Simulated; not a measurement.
The system is Ta2O5.

```xyz
7
Lattice="3.6770 0.0000 0.0000 0.0000 3.8970 0.0000 0.0000 0.0000 6.2170" Properties=species:S:1:pos:R:3 pbc="T T T"
Ta    0.0000    0.0000    0.0000
Ta    1.8385    0.0000    3.1085
O     0.0000    1.9485    0.0000
O     1.8385    0.0000    0.0000
O     1.8385    1.9485    3.1085
O     0.0000    0.0000    4.2338
O     0.0000    0.0000    1.9832
```

```yaml
Program: an electronic-structure code
Task: relaxation of cell and atoms
Functional: r2SCAN
Dispersion: D3(BJ)
Potentials_or_basis: built-in PAW
Cutoff: "500 eV (not typed: the program's choice for these potentials)"
k_mesh: 7 × 7 × 5
Occupations: fermi-dirac, width 0.05 eV
Spin: no spin polarisation
```

At the start: volume 12.73 Å³/atom.

**Question.** How do energy, volume and symmetry change on relaxing?

**Answer.** It ends after 6 steps and the volume is 12.98 Å³/atom (+2.0 %); space group Pmmm (No. 47, to 0.05 Å).

Step by step:
| step | energy change (eV) | largest force (eV/Å) | volume (Å³) |
| --- | --- | --- | --- |
| 1 | 0.0000 | 0.7841 | 89.09 |
| 2 | -0.1320 | 0.5177 | 90.61 |
| 3 | -0.1411 | 0.0893 | 90.71 |
| 4 | -0.1420 | 0.0026 | 90.82 |
| 5 | -0.1420 | 0.0000 | 90.83 |
| 6 | -0.1429 | 0.0007 | 90.83 |

Final structure:
```xyz
7
Lattice="3.6623 0.0000 0.0000 0.0000 3.8530 0.0000 0.0000 0.0000 6.4369" Properties=species:S:1:pos:R:3 pbc="T T T"
Ta    0.0000    0.0000    0.0000
Ta    1.8312    0.0000    3.2185
O     0.0000    1.9265    0.0000
O     1.8312    0.0000    0.0000
O     1.8312    1.9265    3.2185
O     0.0000    0.0000    4.3745
O     0.0000    0.0000    2.0624
```

Caveat: the plane-wave basis is chosen anew once the cell has moved, so the energies of steps on either side of that aren't comparable; the PAW data sets come from PBE, with cores solved anew for the run's functional, which leaves a small shift of forces and pressure; the dispersion damping was fitted for another functional or another form of the correction.

The r2SCAN+D3(BJ) cell relaxation behind this (7 atoms in its input) took 43 s (wall time) on 4 threads of Intel Xeon Platinum 8259CL (Skylake/Cascade Lake), with a peak memory of 0.7 GiB. The command was `dft run input.yaml --threads 4 --pin off --max-ram 11264MiB --backend cpu --events-out ev --progress --plain --runs-dir out`. The host was shared, and the program was a development build.
